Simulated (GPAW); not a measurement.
# MgS3 (Pmm2) in GPAW: band structure with r2SCAN

Aim: the band structure of MgS3 with r2SCAN.

All numbers are computed with GPAW 26.7.0; they aren't measurements. Logs are shortened: lines on timing, memory, paths and dates and some standing lists are left out, and cuts for length are marked. The log counts tension as positive stress, the text compression.

### Step 1. The structure

Symmetry: Pmm2, No. 25, orthorhombic system. Conventional cell: a = 4.231 Å, b = 4.830 Å, c = 3.664 Å, α = 90.00°, β = 90.00°, γ = 90.00°. Around S (site symmetry mm2) lie 2 S at 2.44 Å and 2 Mg at 2.69 Å. Around S (site symmetry mm2) lie 2 S at 2.25 Å and 2 Mg at 2.56 Å. Around S (site symmetry mm2) lie 4 S at 2.25 to 2.44 Å. Mg (site symmetry mm2) is surrounded by 6 S at 2.56 to 2.91 Å.

The cell comes from a database or a generator and needn't be the stable form of this composition.

### Step 2. Band structure, r2SCAN

Contents of run.py:

```python
from ase import Atoms
from ase.dft.bandgap import bandgap
from ase.io import write
from ase.units import GPa
from gpaw import GPAW, PW

atoms = Atoms(['S', 'S', 'S', 'Mg'],
              cell=[[4.23063406, 0.0, 0.0],
                    [0.0, 4.83044563, 0.0],
                    [0.0, 0.0, 3.66443496]],
              scaled_positions=[[0.5, 0.5, 0.65472022],
                                [0.0, 0.0, 0.34525177],
                                [0.5, 0.0, 0.55686382],
                                [0.0, 0.5, 0.10983519]],
              pbc=True)

calc = GPAW(mode=PW(800),
            xc='MGGA_X_R2SCAN+MGGA_C_R2SCAN',
            kpts={'size': (5, 5, 6), 'gamma': True},
            occupations={'name': 'fermi-dirac', 'width': 0.05},
            nbands=26,
            convergence={'density': 1e-05, 'energy': 1e-05},
            maxiter=150,
            txt='gpaw.txt')
atoms.calc = calc
energy = atoms.get_potential_energy()
forces = atoms.get_forces()
stress = atoms.get_stress()
calc.write('gs.gpw')
write('result.traj', atoms)
print(f'Energy: {energy:.6f} eV')
print('Forces (eV/A):')
print(forces.round(4))
print('Stress (GPa):', (stress / GPa).round(3))
print('Fermi level:', round(calc.get_fermi_level(), 4), 'eV')
print(f'Gap: {bandgap(calc)[0]:.4f} eV, direct: {bandgap(calc, direct=True)[0]:.4f} eV')

path = atoms.cell.bandpath('GXSYGZURTZ,YT,UX,SR', npoints=60, eps=1e-4)
bs_calc = calc.fixed_density(kpts=path, symmetry='off', nbands=42,
                             convergence={'bands': 'CBM+6.0', 'eigenstates': 1e-6}, txt='bands.txt')
bs = bs_calc.band_structure()
bs.write('bs.json')
print(f'Gap on the path: {bandgap(bs_calc)[0]:.4f} eV')
```

Potentials or basis: GPAW PAW data sets (gpaw-data 1.2.1), pw.

The run is started by

```console
$ OMP_NUM_THREADS=1 python run.py
```

gpaw.txt:

```text
__  _  _
 | _ |_)|_||  |
 |__||  | ||/\| - 26.7.0

Input parameters:
  mode=PW(ecut=800.0),
  convergence={'density': 1e-05, 'energy': 1e-05},
  kpts=MonkhorstPack(size=(5, 5, 6), gamma=True),
  maxiter=150,
  nbands=26,
  occupations=Occupations(name='fermi-dirac', width=0.05),
  xc=XC(name='MGGA_X_R2SCAN+MGGA_C_R2SCAN')

Diagonalizing LCAO Hamiltonian
Converting LCAO to pw mode
    .---------.
   /|         |
  / |         |
 *  |  S      |
 |  |         |
 |  .-S-------.
 SMg         /
 |/         /
 *---------*

Atoms  # Å, Bohr magnetons
|   | symbol |        x |        y |        z |    initial magnetic moments |
|---|--------|----------|----------|----------|-----------------------------|
| 0 |      S | 2.115317 | 2.415223 | 2.399180 | ( 0.0000,  0.0000,  0.0000) |
| 1 |      S | 0.000000 | 0.000000 | 1.265153 | ( 0.0000,  0.0000,  0.0000) |
| 2 |      S | 2.115317 | 0.000000 | 2.040591 | ( 0.0000,  0.0000,  0.0000) |
| 3 |     Mg | 0.000000 | 2.415223 | 0.402484 | ( 0.0000,  0.0000,  0.0000) |

Unit cell  # Å
| periodic |        x |        y |        z |  lengths |    angles |
|----------|----------|----------|----------|----------|-----------|
|      yes | 4.230634 | 0.000000 | 0.000000 | 4.230634 | 90.000000 |
|      yes | 0.000000 | 4.830446 | 0.000000 | 4.830446 | 90.000000 |
|      yes | 0.000000 | 0.000000 | 3.664435 | 3.664435 | 90.000000 |

Number of symmetries: 4
Symmetry operations  # r_c * U_cc + t_c -> r_c
|   | kind |            matrix            |
|---|------|------------------------------|
| 0 |  E   |  1, 0, 0,  0, 1, 0,  0, 0, 1 |
| 1 |  σ   |  1, 0, 0,  0,-1, 0,  0, 0, 1 |
| 2 |  σ   | -1, 0, 0,  0, 1, 0,  0, 0, 1 |
| 3 |  C2  | -1, 0, 0,  0,-1, 0,  0, 0, 1 |

BZ-sampling:
  Number of BZ points: 150
  Number of IBZ points: 36

  Monkhorst-Pack size: [5, 5, 6]
  Monkhorst-Pack shift: [0.0, 0.0, 0.08333333333333333]

K-points  # in reciprocal-cell coordinates
|     |                                coordinates |     weight |
|-----|--------------------------------------------|------------|
|   0 | (  0.00000000,   0.00000000,   0.00000000) | 0.00666667 |
|   1 | (  0.00000000,   0.00000000,   0.16666667) | 0.01333333 |
|   2 | (  0.00000000,   0.00000000,   0.33333333) | 0.01333333 |
|   3 | (  0.00000000,   0.00000000,   0.50000000) | 0.00666667 |
|   4 | (  0.00000000,   0.20000000,   0.00000000) | 0.01333333 |
|   5 | (  0.00000000,   0.20000000,   0.16666667) | 0.02666667 |
|   6 | (  0.00000000,   0.20000000,   0.33333333) | 0.02666667 |
|   7 | (  0.00000000,   0.20000000,   0.50000000) | 0.01333333 |
|   8 | (  0.00000000,   0.40000000,   0.00000000) | 0.01333333 |
|   9 | (  0.00000000,   0.40000000,   0.16666667) | 0.02666667 |
| ... |                                            |            |
|  35 | (  0.40000000,   0.40000000,   0.50000000) | 0.02666667 |

Plane wave coefficients: 3872
Cutoff: 800.0 eV

Spin-components: 1 (collinear spins)
Bands:           26
Projectors:      20
Spin-degeneracy: 2
Datatype:        complex128

Parallelization:
  kpt:    1
  domain: 1
  band:   1

Density:
  Valence electrons: 28.0
  Components: 1
  Grid points: [28 32 24]
  Charge: 0.0  # |e|

Potential:
  Grid points: [28 32 24]

species:
  S:
    name:    Sulfur
    Z:       16.0
    valence: 6
    core:    10
    charge:  0.0  # [|e|]
    compensation charges:
      type: gauss
      rc: 0.24  # [Å]
      lmax: 2
    cutoffs:
      filter: 1.77  # [Å]
      core: 1.66  # [Å]
    projectors
    | kind |    occ | energy [eV] | rcut [Å] |
    |------|--------|-------------|----------|
    |   3s |  2.000 |     -17.254 |    0.974 |
    |   3p |  4.000 |      -7.008 |    0.979 |
    |    s |        |       9.957 |    0.974 |
    |    p |        |      20.203 |    0.979 |
    |    d |        |       0.000 |    0.900 |

    Using partial waves for S as LCAO basis

  Mg:
    name:    Magnesium
    Z:       12.0
    valence: 10
    core:    2
    charge:  0.0  # [|e|]
    compensation charges:
      type: gauss
      rc: 0.33  # [Å]
      lmax: 2
    cutoffs:
      filter: 1.86  # [Å]
      core: 0.54  # [Å]
    projectors
    | kind |    occ | energy [eV] | rcut [Å] |
    |------|--------|-------------|----------|
    |   2s |  2.000 |     -79.840 |    1.090 |
    |   3s |  2.000 |      -4.705 |    1.090 |
    |   2p |  6.000 |     -46.613 |    1.085 |
    |   3p |  0.000 |      -1.330 |    1.085 |
    |    d |        |       0.000 |    1.037 |

    Using partial waves for Mg as LCAO basis

Reference energy: -38022.504581  # eV

eigensolver:
  PPCG
  Converge bands: occupied
  niter=2

density mixing:
  MSR1-Mixer
  Pratt-step length: 0.05
  Maximum mixing coefficient: 0.75
  Old densities: 10
  SVD Regularization: 0.005
  Good broyden scale: 1.0
  Trust region scale: 1.0
  Backstep threshold: 4.0
  History deletion threshold: 6.0
  Fourier metric: weight=20.0, sigma=0.015

occupation numbers:
  Fermi-Dirac:
    width: 0.0500  # eV

poisson solver:
  ecut: 6400.0  # eV

xc functional:
  name: MGGA_X_R2SCAN+MGGA_C_R2SCAN with 2 nearest neighbor stencil

convergence criteria:
- Maximum integral of absolute [dens]ity change: 1e-05 electrons / valence electron
- Maximum [total energy] change in last 3 cyles: 1e-05 eV / valence electron
- Maximum integral of absolute [eigenst]ate change: 4e-08 eV^2 / valence electron
maximum number of iterations: 150

SCF iterations
|iter     | |      energy | eigst |  dens |
|---------|-|-------------|-------|-------|
|iter:   1| |  -35.886064 | +0.16 |       |
|iter:   2| |  -29.523422 | -1.57 | -1.17 |
|iter:   3| |-11529526.179218 | +6.34 | -1.16 |
|iter:   4| |   21.489750 | +2.08 | +2.30 |
|iter:   5| |  -29.611584 | +1.26 | -0.41 |
|iter:   6| |  -29.493768 | -0.55 | -1.29 |
|iter:   7| |  -29.487141 | -2.25 | -1.54 |
|iter:   8| |  -29.453257 | -2.95 | -1.75 |
|iter:   9| |  -29.451812 | -3.69 | -2.32 |
|iter:  10| |  -29.451568 | -4.45 | -2.54 |
|iter:  11| |  -29.451394 | -5.48 | -2.83 |
|iter:  12| |  -29.451309c| -6.06 | -3.09 |
|iter:  13| |  -29.451236c| -5.59 | -3.28 |
|iter:  14| |  -29.451239c| -7.32 | -4.36 |
|iter:  15| |  -29.451239c| -7.71c| -4.88 |
|iter:  16| |  -29.451238c| -8.47c| -5.44c|

Converged in 16 steps
Energy contributions relative to reference atoms: (reference = -38022.504581)

Energy contributions:
  Kinetic:           8.565816
  Coulomb:          -5.748342
  Zero:              0.012611
  External:          0.000000
  Xc:              -32.267283
  Entropy:          -0.028081
  Spinorbit:         0.000000
  ----------------------------
  Free energy:     -29.465279
  Extrapolated:    -29.451238

dipole moment: (-19.609279, -31.041317, -3.106483)  # |e|*Ang

Fermi level: 6.221
Eigenvalues  # (at kpt = [0.000, 0.000, 0.000])
| band index |      eig [eV] | occ [0-2] |
|------------|---------------|-----------|
|          0 |       -73.705 |     2.000 |
|        ... |               |           |
|          6 |        -4.193 |     2.000 |
|          7 |        -1.681 |     2.000 |
|          8 |        -1.680 |     2.000 |
|          9 |         2.866 |     2.000 |
|         10 |         3.107 |     2.000 |
|         11 |         3.249 |     2.000 |
|         12 |         3.780 |     2.000 |
|         13 |         5.282 |     2.000 |
|         14 |         7.604 |     0.000 |
|         15 |         9.970 |     0.000 |
|         16 |        10.096 |     0.000 |
|         17 |        10.859 |     0.000 |
|         18 |        11.460 |     0.000 |
|         19 |        13.208 |     0.000 |
|         20 |        14.530 |     0.000 |
|         21 |        15.142 |     0.000 |
|        ... |               |           |
|         25 |        16.902 |     0.000 |

No gap
No difference between direct/indirect transitions

Forces  # eV/Ang
|       x |       y |        z |
|---------|---------|----------|
| 0.00000 | 0.00000 |  0.13668 |  # S    0
| 0.00000 | 0.00000 |  0.27404 |  # S    1
| 0.00000 | 0.00000 | -0.38424 |  # S    2
| 0.00000 | 0.00000 | -0.02677 |  # Mg   3

Stress tensor  # eV/Ang^3
|         x |        y |        z |
|-----------|----------|----------|
| -0.028519 | 0.000000 | 0.000000 |
|  0.000000 | 0.012861 | 0.000000 |
|  0.000000 | 0.000000 | 0.002580 |

# Writing to gs.gpw (mode='')
```

Wall time 6.4 min (1 thread of Arm Neoverse V2, shared host); peak memory 0.55 GiB.

Results:

```yaml
Free_energy: -29.4653 eV
Pressure: 0.7 GPa
Largest_force: 0.384 eV/Å
Band_gap_along_the_path: none (metal or under the smearing width)
```

Forces on the atoms (eV/Å):
```
S    0.000  0.000  0.137
S    0.000  0.000  0.274
S    0.000  0.000 -0.384
Mg   0.000  0.000 -0.027
```

Levels at the corners of the path, in eV from the Fermi level:
| point | band 10 | band 11 | band 12 | band 13 | band 14 | band 15 | band 16 | band 17 | band 18 | band 19 |
| --- | --- | --- | --- | --- | --- | --- | --- | --- | --- | --- |
| Γ | -3.36 | -3.11 | -2.97 | -2.44 | -0.94 | 1.38 | 3.75 | 3.88 | 4.64 | 5.24 |
| X | -5.99 | -3.60 | -3.32 | -2.94 | -1.88 | 1.85 | 3.18 | 3.72 | 5.44 | 5.78 |
| S | -6.16 | -3.94 | -3.58 | -3.43 | 1.39 | 1.68 | 1.96 | 2.26 | 3.71 | 6.52 |
| Y | -4.44 | -3.89 | -3.67 | -2.05 | 1.27 | 1.53 | 3.71 | 4.09 | 4.53 | 5.54 |
| Γ | -3.36 | -3.11 | -2.97 | -2.44 | -0.94 | 1.38 | 3.75 | 3.88 | 4.64 | 5.24 |
| Z | -3.82 | -3.13 | -2.73 | -2.48 | -1.30 | -0.94 | 3.87 | 4.24 | 4.49 | 6.15 |
| U | -4.89 | -3.33 | -2.94 | -2.66 | -1.35 | -0.88 | 1.71 | 2.69 | 4.17 | 6.44 |
| R | -5.63 | -5.17 | -3.46 | -1.53 | -1.26 | 1.51 | 1.67 | 3.35 | 7.02 | 7.29 |
| T | -3.67 | -3.12 | -2.13 | -1.31 | -1.25 | 1.22 | 1.28 | 4.06 | 4.14 | 5.35 |
| Z | -3.82 | -3.13 | -2.73 | -2.48 | -1.30 | -0.94 | 3.87 | 4.24 | 4.49 | 6.15 |
| Y | -4.44 | -3.89 | -3.67 | -2.05 | 1.27 | 1.53 | 3.71 | 4.09 | 4.53 | 5.54 |
| T | -3.67 | -3.12 | -2.13 | -1.31 | -1.25 | 1.22 | 1.28 | 4.06 | 4.14 | 5.35 |
| U | -4.89 | -3.33 | -2.94 | -2.66 | -1.35 | -0.88 | 1.71 | 2.69 | 4.17 | 6.44 |
| X | -5.99 | -3.60 | -3.32 | -2.94 | -1.88 | 1.85 | 3.18 | 3.72 | 5.44 | 5.78 |
| S | -6.16 | -3.94 | -3.58 | -3.43 | 1.39 | 1.68 | 1.96 | 2.26 | 3.71 | 6.52 |
| R | -5.63 | -5.17 | -3.46 | -1.53 | -1.26 | 1.51 | 1.67 | 3.35 | 7.02 | 7.29 |

Caveat: the PAW data sets were made with another functional, which shifts forces and pressure a little.
